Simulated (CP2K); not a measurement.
The system is CuCl2.

```
CELL_PARAMETERS angstrom
4.52065 0.00000 0.00000
0.00000 4.52065 0.00000
0.00000 0.00000 4.31771
ATOMIC_POSITIONS crystal
Cu 0.00000 0.00000 0.00000
Cl 0.00000 0.50000 0.00000
Cl 0.50000 0.00000 0.00000
```

Measurements of this composition are mostly on another form, of space group No. 12.

```yaml
Program: CP2K 2026.2
Task: single point
Functional: PBE
Potentials_or_basis: POTENTIAL_UZH Cu GTH-PBE-q11, Cl GTH-PBE-q7; TZVP-MOLOPT-PBE-GTH basis
Density_cutoff: 6123 eV
k_mesh: 6 × 6 × 6
Occupations: fermi-dirac, width 0.05 eV
Spin: no spin polarisation
```

On this cell: pressure 0.7 GPa; largest force under 0.003 eV/Å; band gap on the k mesh none (metal or under the smearing width).

The same run follows on a disturbed copy (atoms moved at random, drawn with an rms of 0.05 Å):

```
Cu Cl
1.0
     4.52065    0.00000    0.00000
     0.00000    4.52065    0.00000
     0.00000    0.00000    4.31771
Cu Cl
1 2
Cartesian
  -0.0399 0.0011 0.0457
  0.0392 2.2606 0.0001
  2.2938 0.0344 0.0035
```

Problem. What does the disturbed cell give?

Solution. The energy (extrapolated to zero smearing) moves by +5.5 meV/atom; pressure 0.9 GPa; largest force 0.658 eV/Å; band gap on the k mesh none (metal or under the smearing width).

Forces on the atoms (eV/Å):
```
Cu   0.584 -0.044 -0.008
Cl   0.082  0.063 -0.023
Cl  -0.658 -0.017 -0.021
```

Stress tensor (GPa, compression positive):
```
 1.56 -0.03  0.04
-0.03  0.84  0.00
 0.04  0.00  0.24
```

The forces don't sum to zero, so they hold noise of the program's grid.

Caveats: the basis of atomic orbitals isn't converged, which shifts pressures, moduli and gaps; an odd number of electrons without spin polarisation forces a metal; a magnetic or distorted state may lie lower; the run has no spin polarisation; semilocal functionals often make such compounds metallic where correlation or magnetic order opens a gap, which also shifts bond lengths; this functional lacks dispersion, which binds the layers, so the pressure and a relaxed spacing across them are unreliable (some runs).

Timing: of two timed runs behind this (PBE single point; inputs of 3 atoms), the shorter needed 39 s of wall time and the longer 46 s, on one thread of Intel Xeon Platinum 8375C (Ice Lake). Launch command: `OMP_NUM_THREADS=1 cp2k.psmp -i cucl2_scf.inp -o cucl2_scf.out`. The hosts were shared with other jobs.
